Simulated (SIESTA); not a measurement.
CuO (Tenorite) under changes of volume

One of the cells (10.338 Å³/atom); the others are scaled copies at fixed shape and fractional positions:

```
CELL_PARAMETERS angstrom
2.35736 -1.72263 0.00000
2.35736 1.72263 0.00000
-0.85566 0.00000 5.09137
ATOMIC_POSITIONS crystal
Cu 0.50000 0.00000 0.50000
Cu 0.00000 0.50000 0.00000
O 0.41840 0.58160 0.75000
O 0.58160 0.41840 0.25000
```

```yaml
Program: SIESTA 5.4.2
Functional: PBE
Potentials_or_basis: PseudoDojo 0.4 standard (PBE files)
Basis: DZP (energy shift 0.003 Ry; two zetas on semicore shells)
Grid_cutoff: 800 Ry
Energy_shift: 0.003 Ry
k_mesh: 10 × 10 × 5
Occupations: fermi-dirac, width 0.05 eV
Spin: no spin polarisation
```

| volume (Å³/atom) | energy over the lowest point (meV/atom) | pressure (GPa) | largest force (eV/Å) |
| --- | --- | --- | --- |
| 9.527 | 59.41 | 20.5 | 0.127 |
| 9.730 | 36.69 | 15.6 | 0.046 |
| 9.932 | 19.95 | 11.0 | 0.029 |
| 10.338 | 2.21 | 3.4 | 0.159 |
| 10.540 | 0.00 | 0.2 | 0.218 |
| 10.743 | ? | ? | ? |

**Question.** What does the run at 10.743 Å³/atom give?

**Answer.** Energy over the lowest point 1.70 meV/atom; pressure -2.7 GPa; largest force 0.270 eV/Å.

Worked out: A Birch-Murnaghan fit of order 3 (a polynomial in V^(-2/3)) to the other rows has its minimum at 10.55 Å³/atom, just outside them, with B0 = V·E''(V) = 157 GPa and B' = 4.9 at fixed shape and positions, which overstates the stiffness. It gives 1.68 meV/atom at 10.743 Å³/atom, against the run's 1.70, and -dE/dV = -2.7 GPa, against -2.7.

Energies are extrapolated to zero smearing.

Caveats: short orbitals over semicore shells can move pressures by several GPa; the basis of atomic orbitals isn't converged, which shifts pressures, moduli and gaps; the run has no spin polarisation.

Time and hardware: 6 timed runs behind this (PBE single point; inputs of 4 atoms) took 55 to 63 s of wall time each (median 59 s), on one thread of Arm Neoverse V1. Launch command of the longest: `siesta < CuO.fdf > CuO.out 2>&1`. The hosts were shared with other jobs, which can slow a run.
